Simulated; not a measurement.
# MgTeH12O9: do the settings matter for the field gradients?

Cell: a Materials Project structure (computed, not necessarily an observed phase).

Space group R3:H (No. 146); a = 9.0475, c = 9.0344 Å, γ = 120.00°.

```
site  Wyckoff  site symmetry       x       y       z
  Mg       3a             3.  0.0000  0.0000  0.9935
  Te       3a             3.  0.0000  0.0000  0.4617
  H3       9b              1  0.6432  0.7161  0.5425
  H6       9b              1  0.1851  0.0220  0.7420
  H9       9b              1  0.3735  0.2363  0.4991
 H12       9b              1  0.4767  0.4430  0.4858
 O15       9b              1  0.5180  0.6581  0.5169
 O18       9b              1  0.4788  0.3379  0.4583
 O21       9b              1  0.2052  0.0585  0.5643
```

One atom of each set is listed; the run and its k-mesh use a cell of 23 atoms with edges of 6.03, 6.03, 6.03 Å.

Reference run. The numbers come from a DFT calculation (PBE, plane waves and PAW, scalar-relativistic, 420 eV cutoff, Γ-centred 4×4×4 k-points, Fermi–Dirac smearing 0.02 eV).

(1) The input is changed as follows: `hamiltonian.xc`: pbe → lda. What happens to V_zz (10²¹ V/m²) and η?

Answers

(1) 

| site | V_zz reference | η reference | V_zz changed | η changed |
| --- | --- | --- | --- | --- |
| Mg | -0.13 | 0.00 | -0.12 | 0.00 |
| Te | -41.4 | 0.00 | -40.3 | 0.00 |
| H3 | 2.63 | 0.13 | 2.71 | 0.12 |
| H6 | 2.42 | 0.15 | 2.50 | 0.14 |
| H9 | 2.67 | 0.15 | 2.75 | 0.13 |
| H12 | 3.19 | 0.13 | 3.24 | 0.12 |
| O15 | -11.04 | 0.77 | -10.22 | 0.78 |
| O18 | -13.47 | 0.72 | -12.55 | 0.72 |
| O21 | 10.16 | 0.10 | 9.86 | 0.10 |

The largest change of V_zz is on Te, from -41.4 to -40.3. In per cent, |V_zz| changes by -3 on Te, +2 to +3 on H, -7 to -3 on O (all sites that start above 0.5). At these positions the changed run has forces up to 0.8 eV/Å, so its atoms aren't at their own equilibrium. Its pressure is -4 GPa, against 0 GPa in the reference run. SCF iterations: 8 and 9.

On the reference run: Without spin–orbit coupling the gradients at and beside Te can be off by some per cent, at some sites by more. The lattice is static: at room temperature water may turn and average the couplings of its hydrogen.

Two timed runs behind this (inputs of 23 atoms) needed 32 s of wall time each, on one thread of Arm Neoverse V2. Launch command: `dft run input.yaml --threads 1 --pin off --max-ram 2560MiB --backend cpu --events-out ev --progress --plain --runs-dir out`. The hosts were shared, and the program was a development build.
